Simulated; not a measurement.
## CsI: course of a relaxation

Computed with DFT PBEsol, scalar-relativistic, plane waves, PAW. Settings: 420 eV cutoff, 6×6×6 k-mesh, Gaussian smearing of 0.02 eV, no spin polarisation.

What was changed: relaxed at -1 GPa.

Input:

```yaml
crystal:
  lattice:
    - [0.0, 3.8313573006, 3.8313573006]
    - [3.8313573006, 0.0, 3.8313573006]
    - [3.8313573006, 3.8313573006, 0.0]
  atoms:
    - { symbol: Cs, position: [0.0, 0.0, 0.0] }
    - { symbol: I, position: [0.5, 0.5, 0.5] }
basis:
  ecutwfc: 420
kpoints:
  mp_grid: { grid: [6, 6, 6] }
hamiltonian:
  xc: pbesol
scf:
  occupations: { method: gaussian, width: 0.02 }
output:
  forces: true
  stress: true
  eigenvalues: true
relax:
  adjacent_minimum: "off"
  f_tol: 0.008
  max_steps: 50
  cell: { stress_tol: 0.08, p_target: -1.0 }
```

F is the free energy. Steps run on the plane waves of an earlier cell, but the last one, and at times one on the way, on a freshly chosen basis, so a repeated geometry can differ a little in energy. The relaxation lowers the enthalpy F + PV at the target pressure, so F itself can rise.

Steps:

| step | F − F(1) (eV) | largest force component (eV/Å) | V (Å³/atom) | P (GPa) |
| --- | --- | --- | --- | --- |
| 1 | 0.0000 | 0.000 | 56.242 | -0.09 |
| 2 | 0.0056 | 0.000 | 58.072 | -0.37 |
| 3 | 0.0424 | 0.000 | 62.659 | -0.86 |
| 4 | 0.0666 | 0.000 | 64.712 | -1.01 |
| 5 | 0.0660 | 0.000 | 64.712 | -1.01 |

Relaxed structure:

```cif
data_structure
_symmetry_space_group_name_H-M 'P 1'
_symmetry_Int_Tables_number 1
_cell_length_a 5.6778
_cell_length_b 5.6778
_cell_length_c 5.6778
_cell_angle_alpha 60.000
_cell_angle_beta 60.000
_cell_angle_gamma 60.000
_cell_volume 129.42
loop_
_atom_site_label
_atom_site_type_symbol
_atom_site_fract_x
_atom_site_fract_y
_atom_site_fract_z
_atom_site_occupancy
Cs1 Cs 0.00000 0.00000 0.00000 1
I1 I 0.50000 0.50000 0.50000 1
```

It takes space group Fm-3m (No. 225, cubic). The conventional cell has a = 8.030 Å, b = 8.030 Å, c = 8.030 Å, α = 90.00°, β = 90.00°, γ = 90.00°. Cs (site symmetry m-3m) is surrounded by 6 I at 4.01 Å. I (site symmetry m-3m) has 6 Cs at 4.01 Å as nearest neighbours.

The run converged. The run took roughly 15 core-seconds.